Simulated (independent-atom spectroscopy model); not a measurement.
Calculated for a thin film: kinematic factor at the mean atomic weight, Rutherford cross section in the laboratory frame with L'Ecuyer screening, area = atoms × cross section. Energy loss, isotope splitting and nuclear resonances are left out, resolution is ideal, and atoms about as light as the ion give no peak. Conditions: 2.3 MeV ⁴He ions, scattering angle 165°.

**Question.** Every element of the compound shows at least one peak. Which elements are present, and in what ratio?

```tsv
energy (keV)	relative intensity
1404	34.4
1536	24.5
1760	100.0
```

In this model the signal per atom, relative to the largest, is 0.344 for the peak at 1404, 0.490 for the peak at 1536, 1.00 for the peak at 1760.

**Answer.** KCo₂S₂. Assignments: 1404 S, 1536 K, 1760 Co. Intensity over signal per atom gives S 34.4/0.344 ≈ 100, K 24.5/0.490 ≈ 50, Co 100.0/1.00 ≈ 100, in the ratio 2 : 1 : 2.
